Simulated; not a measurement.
LiPd: strain and displacement

```yaml
crystal:
  lattice:
    - [2.76700, 0.00000, 0.00000]
    - [-1.38350, 2.39629, 0.00000]
    - [0.00000, 0.00000, 4.14900]
  atoms:
    - { symbol: Li, position: [0.66667, 0.33333, 0.00000] }
    - { symbol: Pd, position: [0.00000, 0.00000, 0.50000] }
```

Atoms are numbered in the order listed.

Conventional cell: a = 2.767 Å, b = 2.767 Å, c = 4.149 Å, α = 90.00°, β = 90.00°, γ = 120.00°. Around Li (atom 1) lie 6 Pd at 2.62 Å and 6 Li at 2.77 Å. Pd (atom 2) has 6 Li at 2.62 Å and 6 Pd at 2.77 Å as nearest neighbours.

The cell is COD entry 1540314, as deposited and not checked against the literature; nothing was relaxed.

Spin polarisation is left out, and whether a magnetic state lies lower isn't shown here.

The calculation used DFT, PBEsol, all-electron LAPW, scalar-relativistic.

Numerical set-up: a Γ-centred 14×14×8 k mesh, Fermi–Dirac smearing of 0.05 eV, basis error target 0.25 meV/atom, no spin polarisation.

The unchanged cell is at -1.92 GPa.

In a metal, stresses and small energies carry noise from the k mesh.

x, y and z are the Cartesian axes of the cell as listed; fractional coordinates follow a strain, and an engineering shear is twice the off-diagonal strain component.

(1) With this change (equal xy, yz and zx engineering shear strains of -2 %), what becomes of the energy and stress and forces?

(2) With this change (equal xy, yz and zx engineering shear strains of -1 %), what becomes of the energy and stress and forces?

(3) With this change (equal xy, yz and zx engineering shear strains of +1 %), what becomes of the energy and stress and forces?

With equal xy, yz and zx engineering shear strains of +2 %: energy change +2 meV/atom; stress change (xx, yy, zz, yz, xz, xy) 0.03, 0.09, 0.06, -0.48, -0.48, -1.17 GPa, compression positive; change of the force on Li1 (-0.023, 0.001, 0.003) eV/Å.

Answers

(1) Energy change +2 meV/atom; stress change (xx, yy, zz, yz, xz, xy) 0.03, 0.09, 0.06, 0.46, 0.46, 1.15 GPa, compression positive; change of the force on Pd2 (-0.030, -0.001, -0.003) eV/Å.

(2) Energy change under 1 meV/atom; stress change (xx, yy, zz, yz, xz, xy) 0.01, 0.02, 0.02, 0.23, 0.23, 0.58 GPa, compression positive; change of the force on Pd2 (-0.014, 0.000, -0.001) eV/Å.

(3) Energy change under 1 meV/atom; stress change (xx, yy, zz, yz, xz, xy) 0.01, 0.02, 0.02, -0.24, -0.24, -0.58 GPa, compression positive; change of the force on Li1 (-0.012, 0.000, 0.001) eV/Å.

Timing: 5 timed runs behind this (inputs of 2 atoms) took 53 s to 1.9 min of wall time each (median 1.9 min), on one thread of Arm Neoverse V1 or Intel Xeon 6975P-C (Granite Rapids). Launch command: `dft run input.yaml --threads 1 --pin off --max-ram 3072MiB --backend cpu --events-out ev --progress --plain --runs-dir out`. The hosts were shared, and the program was a development build.
